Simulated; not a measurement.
# HgS (Fm-3m) in the unnamed code: band structure with HSE06

Aim: the band structure of HgS with HSE06.

All numbers are computed with the unnamed code; they aren't measurements. Logs are shortened: lines on timing, memory, paths and dates and some standing lists are left out, and cuts for length are marked.

## (1) The structure

Symmetry: Fm-3m, No. 225, cubic system. Conventional cell: a = 5.582 Å, b = 5.582 Å, c = 5.582 Å, α = 90.00°, β = 90.00°, γ = 90.00°. Hg (site symmetry m-3m) is surrounded by 6 S at 2.79 Å. Around S (site symmetry m-3m) lie 6 Hg at 2.79 Å.

Measurements of this composition are mostly on another form, of space group No. 152.

## (2) Band structure, HSE06

The input, input.yaml:

```yaml
crystal:
  lattice:
    - [0.0, 2.790765, 2.790765]
    - [2.790765, 0.0, 2.790765]
    - [2.790765, 2.790765, 0.0]
  atoms:
    - { symbol: Hg, position: [0.0, 0.0, 0.0] }
    - { symbol: S, position: [0.5, 0.5, 0.5] }
hamiltonian:
  xc: hse06
  pseudopotentials: { kind: paw }
kpoints:
  mp_grid: { grid: [4, 4, 4] }
  band_path:
    path:
      - [[0.0, 0.0, 0.0], [0.5, 0.0, 0.5], [0.5, 0.25, 0.75], [0.375, 0.375, 0.75], [0.0, 0.0, 0.0], [0.5, 0.5, 0.5], [0.625, 0.25, 0.625], [0.5, 0.25, 0.75], [0.5, 0.5, 0.5], [0.375, 0.375, 0.75]]
      - [[0.625, 0.25, 0.625], [0.5, 0.0, 0.5]]
    npoints: 4
scf:
  occupations: { method: fermi_dirac, width: 0.05 }
  n_extra_bands: 6
output:
  forces: true
  stress: true
  eigenvalues: true
  fatbands: false
```

Potentials or basis: unnamed-code PAW.

The run is started by

```
$ dft run input.yaml --threads 2 --pin off --max-ram 5632MiB --backend cpu --events-out ev --progress --plain --runs-dir out
```

The program printed:

```text
Warning: output.stress: scf.convergence.dr2_threshold = 1e-7 eV (the SCF's general default) is looser than the 2e-10 eV advised for a printed stress (1e-10 eV for each atom of the cell: 2). What an SCF threshold leaves in a stress goes as its square root, and in the free energy as the threshold itself, and one threshold admits the most on a small cell: of the crystals measured, under no hybrid functional and no lock of the moments, on runs that ended without the residual-converged pass, on stresses that held no estimate of that error, the worst erred by over 100 MPa in a component at 1e-7 eV an atom and by under 5 at 1e-10. Set scf.convergence.dr2_threshold to 2e-10 eV or tighter. The threshold is an SCF's pass mark: one that does not reach it within its budget of iterations ends unconverged, or closes short of it on a stop that the run arms, and scf.convergence.dr2_threshold's page says what that costs each kind of run
Warning: output.stress: scf.exx.energy_threshold = 1e-6 eV is looser than the 2e-8 eV advised for a stress under a hybrid functional (1e-8 eV for each atom of the cell: 2). Every SCF of the exchange loop can meet its threshold on dr2 while the loop round them stops early: no threshold on dr2 bounds what that leaves in the stress. Set scf.exx.energy_threshold to 2e-8 eV or tighter. The threshold is the loop's pass mark: a loop that does not reach it within its budget of cycles ends unconverged, and scf.exx.energy_threshold's page has the law
Warning: RAYON_NUM_THREADS=2 ignored (pool sized by the plan → 2); use --threads N
scf.n_extra_bands = 6 over 13 filled bands (N_el = 26.0): the run solves 19 bands
Engine: dft, aarch64-unknown-linux-gnu
Pseudopotentials: kind: paw
Pseudopotential: Hg, paw, valence charge 20, recommended cutoff 420 eV (normal), Hg.paw
Pseudopotential: S, paw, valence charge 6, recommended cutoff 420 eV (normal), S.paw
Functional definition: HSE06
  parameter a = 0.25
  parameter omega = 0.11/bohr
  exchange = pbe_x - a*pbe_x_sr(omega) + a*exact_x_sr(omega)
  correlation = pbe_c
Crystal: 2 atoms, lattice volume = 43.471 Å³
Basis set: ecut = 420 eV, 869 PW (Γ), exchange–correlation on 54×54×54 points (8 copies of the dense FFT grid, shifted against one another)
Bands: 19, of which v1, the nominal top of the filled ones, is band 13 counted from 1 (12 counted from 0)
Symmetry: 48 space group operations
Space group: Fm-3m (ITA 225), of the structure as read, at distance tolerance 3.5e-5 Å
k-points: 8 of 64
Non-local potential: Hg, projectors of the file, l = 0: 3, l = 1: 2, l = 2: 2, l = 3: 1
Non-local potential: S, projectors of the file, l = 0: 2, l = 1: 2, l = 2: 2
PAW form: soft (Blöchl's): semilocal exchange-correlation on the pseudo side does not see the compensation charge
PAW frozen core: Hg, regenerated for the run's functional, and the local potential with it (the file was generated under x = pbe(κ = 0.804, μ = 0.2195149727645171), c = pbe(β = 0.06672455060314922))
PAW frozen core: S, regenerated for the run's functional, and the local potential with it (the file was generated under x = pbe(κ = 0.804, μ = 0.2195149727645171), c = pbe(β = 0.06672455060314922))
PAW one-centre angular grid: Hg, 590 points (default); XC on 64 Gauss nodes
PAW one-centre angular grid: S, 110 points (default); XC on 64 Gauss nodes
Initial density: superposition of atomic densities (neutral atoms: chi_scale 0, normalization atom), corrected by the library's trained network
Initial wavefunctions: pseudopotential atomic-orbital guess
Functional: x = pbe(κ = 0.804, μ = 0.2195149727645171), c = pbe(β = 0.06672455060314922), warm-up for x = pbe(κ = 0.804, μ = 0.2195149727645171) + 0.25 (exact − pbe) at short range (hse, ω = 0.20786987370883472 Å⁻¹), c = pbe(β = 0.06672455060314922); HSE06 as pw.x's `hse` composes it (authors' and Libxc's form: `xc: wpbeh`)
SCF iter   1: F=—  HF=-14715.448518 eV  |F-HF|=—  |Δ(HF+E_count)|=         —  Δρ=2.94e-3  dr2=4.05e-3  ethr=1.77e-3  ⟨swp⟩=10.9  Hψ=720  notcnv=0
preconditioner: auto → none  [insulator: Δε(μ)=1.188 eV  Ē_g=13.244 eV  σ=0.050 eV  W_gap=0.55  n_scr=14 (ndim 8)  ℏωp=23.9 eV  f_vac=0.009  D(μ)=1.47/eV (n_scr^D=14)]
SCF iter   2: F=—  HF=-14715.447721 eV  |F-HF|=—  |Δ(HF+E_count)|=   7.97e-4  Δρ=1.03e-3  dr2=7.24e-4  ethr=1.56e-5  ⟨swp⟩=3.5  Hψ=401  notcnv=0  defer=2
iter 3 solved again at ethr=3.98e-8 eV; its pass at ethr=2.78e-6 eV (dr2=1.03e-5 eV) is discarded
SCF iter   3: F=—  HF=-14715.447510 eV  |F-HF|=—  |Δ(HF+E_count)|=   2.11e-4  Δρ=3.12e-4  dr2=1.03e-5  ethr=3.98e-8  ⟨swp⟩=3.0  Hψ=582  notcnv=0
SCF iter   4: F=—  HF=-14715.447530 eV  |F-HF|=—  |Δ(HF+E_count)|=   2.03e-5  Δρ=4.21e-5  dr2=2.29e-7  ethr=3.97e-8  ⟨swp⟩=3.0  Hψ=297  notcnv=0
SCF iter   5: F=—  HF=-14715.447531 eV  |F-HF|=—  |Δ(HF+E_count)|=   6.74e-7  Δρ=6.63e-6  dr2=7.76e-9  ethr=8.82e-10  ⟨swp⟩=3.0  Hψ=353  notcnv=0
SCF iter   6: F=-14715.447531 eV  HF=-14715.447531 eV  |F-HF|=2.60e-10  |Δ(HF+E_count)|=   4.10e-8  Δρ=1.06e-6  dr2=4.42e-10  ethr=2.99e-11  ⟨swp⟩=3.0  Hψ=332  notcnv=0
SCF 1 converged in 6 iterations: F = -14715.447531 eV  dr2 = 4.42e-10
Initial density: handed on by an earlier stage of this run
Initial wavefunctions: those handed on with the density
Functional: x = pbe(κ = 0.804, μ = 0.2195149727645171) + 0.25 (exact − pbe) at short range (hse, ω = 0.20786987370883472 Å⁻¹), c = pbe(β = 0.06672455060314922); HSE06 as pw.x's `hse` composes it (authors' and Libxc's form: `xc: wpbeh`)
Exchange kernel: α = 0.2500, screened, ω = 0.2079 Å⁻¹, Wigner–Seitz truncation, v(0) = 1024.9304 eV·Å³, q-mesh 4×4×4, nearest image of the exchange supercell L = 15.79 Å, pair-density grid 15×15×15, without the augmentation charges, whose exchange is taken in its separable form by FFT convolution over the k-point mesh (sized by the pseudopotential files, 24×24×24 at the most), smooth part of the exact exchange by density-matrix convolution
Frozen-core exchange: fock
iter 1 solved again at ethr=7.17e-5 eV; its pass at ethr=1.00e-1 eV (dr2=1.86e-2 eV) is discarded
SCF iter   1: F=—  HF=-14719.202231 eV  |F-HF|=—  |Δ(HF+E_count)|=         —  Δρ=8.74e-3  dr2=1.96e-2  ethr=7.17e-5  ⟨swp⟩=4.0  Hψ=701  notcnv=0
preconditioner: auto → none  [insulator: Δε(μ)=1.902 eV  Ē_g=15.202 eV  σ=0.050 eV  W_gap=0.54  n_scr=14 (ndim 8)  ℏωp=23.9 eV  f_vac=0.009  D(μ)=1.42/eV (n_scr^D=14)]
SCF iter   2: F=—  HF=-14719.205257 eV  |F-HF|=—  |Δ(HF+E_count)|=   3.03e-3  Δρ=4.42e-3  dr2=3.59e-3  ethr=7.03e-5  ⟨swp⟩=3.0  Hψ=313  notcnv=0
SCF iter   3: F=—  HF=-14719.204774 eV  |F-HF|=—  |Δ(HF+E_count)|=   4.83e-4  Δρ=1.68e-3  dr2=3.97e-4  ethr=1.35e-5  ⟨swp⟩=2.0  Hψ=259  notcnv=0
SCF iter   4: F=—  HF=-14719.204703 eV  |F-HF|=—  |Δ(HF+E_count)|=   7.09e-5  Δρ=2.46e-4  dr2=1.56e-5  ethr=1.49e-6  ⟨swp⟩=2.0  Hψ=259  notcnv=0
SCF iter   5: F=-14719.204699 eV  HF=-14719.204701 eV  |F-HF|=1.58e-6  |Δ(HF+E_count)|=   2.67e-6  Δρ=5.43e-5  dr2=1.76e-6  ethr=5.94e-8  ⟨swp⟩=3.0  Hψ=361  notcnv=0
SCF 2 stopped early in 5 iterations: F = -14719.204699 eV  dr2 = 1.76e-6
hybrid outer 1: dexx = +1.090e-2 eV, tail = 3.16e-5 eV
Exchange kernel: α = 0.2500, screened, ω = 0.2079 Å⁻¹, Wigner–Seitz truncation, v(0) = 1024.9304 eV·Å³, q-mesh 4×4×4, nearest image of the exchange supercell L = 15.79 Å, pair-density grid 15×15×15, without the augmentation charges, whose exchange is taken in its separable form by FFT convolution over the k-point mesh (sized by the pseudopotential files, 24×24×24 at the most), smooth part of the exact exchange by density-matrix convolution
Frozen-core exchange: fock
SCF iter   1: F=—  HF=-14719.204736 eV  |F-HF|=—  |Δ(HF+E_count)|=         —  Δρ=5.58e-5  dr2=5.69e-7  ethr=6.07e-7  ⟨swp⟩=4.8  Hψ=399  notcnv=0
preconditioner: auto → none  [insulator: Δε(μ)=1.958 eV  Ē_g=15.148 eV  σ=0.050 eV  W_gap=0.54  n_scr=14 (ndim 8)  ℏωp=23.9 eV  f_vac=0.009  D(μ)=1.42/eV (n_scr^D=14)]
SCF iter   2: F=—  HF=-14719.204736 eV  |F-HF|=—  |Δ(HF+E_count)|=   6.36e-8  Δρ=2.42e-5  dr2=6.09e-8  ethr=2.08e-9  ⟨swp⟩=3.2  Hψ=311  notcnv=0
SCF iter   3: F=-14719.204736 eV  HF=-14719.204736 eV  |F-HF|=4.55e-10  |Δ(HF+E_count)|=   1.11e-8  Δρ=5.56e-6  dr2=2.87e-9  ethr=2.30e-10  ⟨swp⟩=3.5  Hψ=320  notcnv=0
SCF 3 converged in 3 iterations: F = -14719.204736 eV  dr2 = 2.87e-9
  Residual-converged pass: ⟨swp⟩=3.0  Hψ=293  notcnv=0  max |occ|·‖R‖ = 2.4e-6 eV (tolerance 2.4e-6 eV)  dr2=2.84e-9  dr2_onsite=1.21e-9  max |Δocc| = 4.0e-12
hybrid outer 2: dexx = +3.840e-7 eV, tail = 2.57e-8 eV, Δε = 2.64e-3 eV (about 7.64e-5 eV left of the loop's levels)
NSCF: frozen V_eff on 42 k-points
hybrid SCF converged: 2 outer / 8 inner (+6 warm-up), last move |dexx| = 3.84e-7 eV, tail = 2.57e-8 eV
Stability not checked: this state was not tested for a lower state beside it, because the functional holds exact exchange (a hybrid, or Hartree-Fock), whose exchange loop this test does not read (fock_operator; see scf.lower_state_search)
Free energy (F): -14719.204736 eV
Frozen-core exchange: fock
Harris-Foulkes:  -14719.204736 eV  (|F-HF|=4.55e-10)
Internal energy: -14719.194012 eV  (E = F + TS)
E sigma→0 (E₀):  -14719.199374 eV
Entropy (-TS):   -0.010723 eV (-5.362 meV/atom)
Fermi energy:    9.882309 eV
--- Per-component energies (eV) ---
  E_band       = -495.699768
  E_kinetic    = 706.899132
  E_local      = -3045.795137  (includes V_loc(G=0)·N_el)
  E_nonlocal   = 105.301334
  E_hartree    = 1296.523033
  E_xc         = -252.304368
  E_vxc        = -276.019245  (∫ρ·V_xc dr)
  E_exx        = -88.724200  (= α·E_x^exact, valence–valence)
  E_paw        = -10523.220323  (= ΣΔE_a)
  E_vpaw       = -401.687005  (= ΣTr[D̂ρ^β])
  E_aug_tail   = 0.000943  (compensation charges beyond the density's cutoff)
  E_ewald      = -2915.948986
  E_core_change = -1.925442  (= ΣΔE_core)
  E_smearing   = -0.010723  (= −TS)
  E_closure    = -0.000001  (closes the sum)
  Σ components = -14719.204736   (vs F -14719.204736, Δ=0.00e0)
--- Forces (eV/Å), atoms counted from 1 ---
  atom   1  Hg     0.00000000    -0.00000000    -0.00000000
  atom   2  S      0.00000000    -0.00000000    -0.00000000
  max |Σ_I F_I| component: 1.34e-29 eV/Å
--- Stress (GPa, compression-positive) ---
       -2.374608      -0.000000       0.000000
       -0.000000      -2.374608      -0.000000
       -0.000000      -0.000000      -2.374608
  P = ⅓ Tr σ = -2.3746 GPa (-23.746 kbar)
--- Band table (eV; the first three rows and the last of 8) ---
  k-point 0: bands = ["-109.0737", "-56.2927", "-56.2927", "-56.2927", "-4.7151", "2.4773", "2.4773", "2.4883", "2.4883", "2.4883", "8.4562", "8.4562", "8.4562", "9.5392", "20.3609", "20.3609", "20.3609", "21.4178", "22.0260"]
  k-point 1: bands = ["-109.0736", "-56.2933", "-56.2928", "-56.2928", "-4.1827", "2.1771", "2.1771", "2.3073", "2.6444", "2.6444", "5.4846", "9.1301", "9.1301", "12.7293", "16.8583", "18.0916", "18.0916", "21.2954", "21.7275"]
  k-point 2: bands = ["-109.0737", "-56.2938", "-56.2929", "-56.2929", "-3.4886", "1.7627", "1.9136", "1.9136", "2.8089", "2.8089", "4.3087", "9.8752", "9.8752", "13.6935", "15.7610", "16.2849", "16.2849", "23.0295", "23.1718"]
  k-point 7: bands = ["-109.0736", "-56.2931", "-56.2929", "-56.2929", "-3.5697", "2.1358", "2.4532", "2.4532", "2.9152", "3.3732", "6.0277", "6.2227", "6.2227", "12.6703", "17.0777", "18.1370", "18.1370", "23.5055", "23.5055"]
```

It took 55 s on 2 threads of Arm Neoverse V2, shared host; peak memory 0.62 GiB.

What came out:

```
Free energy            : -14719.2047 eV
Pressure               : -2.4 GPa
Band gap on the k mesh : none (metal or under the smearing width)
```

Levels at the corners of the path, in eV from the Fermi level:
| point | band 11 | band 12 | band 13 | band 14 | band 15 | band 16 |
| --- | --- | --- | --- | --- | --- | --- |
| Γ | -1.43 | -1.43 | -1.43 | -0.34 | 10.48 | 10.48 |
| X | -4.82 | -2.76 | -2.76 | -1.19 | 7.38 | 10.11 |
| W | -3.85 | -3.66 | -3.66 | 2.79 | 7.20 | 8.25 |
| K | -4.44 | -4.09 | -1.73 | 1.38 | 7.22 | 9.00 |
| Γ | -1.43 | -1.43 | -1.43 | -0.34 | 10.48 | 10.48 |
| L | -5.57 | -0.01 | -0.01 | 3.81 | 5.88 | 6.40 |
| U | -4.44 | -4.09 | -1.73 | 1.38 | 7.22 | 9.00 |
| W | -3.85 | -3.66 | -3.66 | 2.79 | 7.20 | 8.25 |
| L | -5.57 | -0.01 | -0.01 | 3.81 | 5.88 | 6.40 |
| K | -4.44 | -4.09 | -1.73 | 1.38 | 7.22 | 9.00 |
| U | -4.44 | -4.09 | -1.73 | 1.38 | 7.22 | 9.00 |
| X | -4.82 | -2.76 | -2.76 | -1.19 | 7.38 | 10.11 |

Caveat: the k mesh is coarse (spacing up to 0.49 Å⁻¹), so the values aren't converged, least of all with exact exchange; spin-orbit coupling is left out, which moves the levels of the heavy elements; the PAW data sets come from PBE, with cores solved anew for the run's functional, which leaves a small shift of forces and pressure; the thresholds are loose for stress.
